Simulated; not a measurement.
The calculation used DFT PBE, scalar-relativistic, plane waves, PAW. All cells share a 420 eV cutoff and Γ-centred k meshes spaced about 0.3 Å⁻¹ or finer (0.25 for metals, 2π included). No spin polarisation.

Relaxed structures of GeS, with energies over the first row. Coordination counts S atoms around Ge (those within 1.25 times the shortest such distance or 1.15 times the sum of covalent radii, 1.27 where that leaves under three; a plus sign parts nearer from farther groups; the shortest distance is added where it exceeds 1.18 times the sum of covalent radii).

| # | form | sites | V (Å³/atom) | coordination | ΔE (meV/atom) |
| --- | --- | --- | --- | --- | --- |
| 1 | P-6m2 | Ge 2g, 2i; S 2h, 2i | 31.4 | Ge 3 | 0 |
| 2 | rock salt type, Fm-3m | Ge 4b; S 4a | 20.1 | Ge 6 from 2.7 Å | 5 |
| 3 | P-3m1 | Ge 2d; S 2d | 26.5 | Ge 4 | 108 |

A further structure, relaxed alike:

```
Ge S
1.0
     1.94402   -5.62235    0.00000
     1.94402    5.62235    0.00000
     0.00000    0.00000    3.89212
Ge S
2 2
Direct
  0.35957 0.64043 0.25000
  0.64043 0.35957 0.75000
  0.14774 0.85226 0.25000
  0.85226 0.14774 0.75000
```

Problem. Place it among the others.

Solution. It is the lowest, 6 meV/atom below row 1, with space group Cmcm (No. 63) and 21.3 Å³/atom. Counting S atoms around Ge, this cell has Ge 1+4 and row 1 has Ge 3. Ge has 1 S at 2.38 Å and 4 S at 2.75 Å; S has 1 Ge at 2.38 Å and 4 Ge at 2.75 Å.

No dispersion correction is applied, so the spacing and binding between layers, chains or molecules are poorly described (Cmcm, P-6m2, P-3m1), and this can change margins and order among such cells. With atoms moved at random, row 2 (by 17 meV/atom) fell into a lower structure and row 1 came back. Row 3 and the further cell had no clear such test and can be saddle points. A cell as deposited in COD relaxes into a close relative of the further cell, in Pnma, 45 meV/atom below it. Some structure types and database cells were kept out of the candidates from the start, so a known form may be missing.

Cost: 6 of the runs behind this (PBE cell relaxation; inputs of 2 to 8 atoms) needed 8 to 92 s of wall time each (median 60 s), on one thread of Arm Neoverse V2. Launch command: `dft run input.yaml --threads 1 --pin off --max-ram 2560MiB --backend cpu --events-out ev --progress --plain --runs-dir out`. The hosts were shared, so the times are rough. The program was a development build.
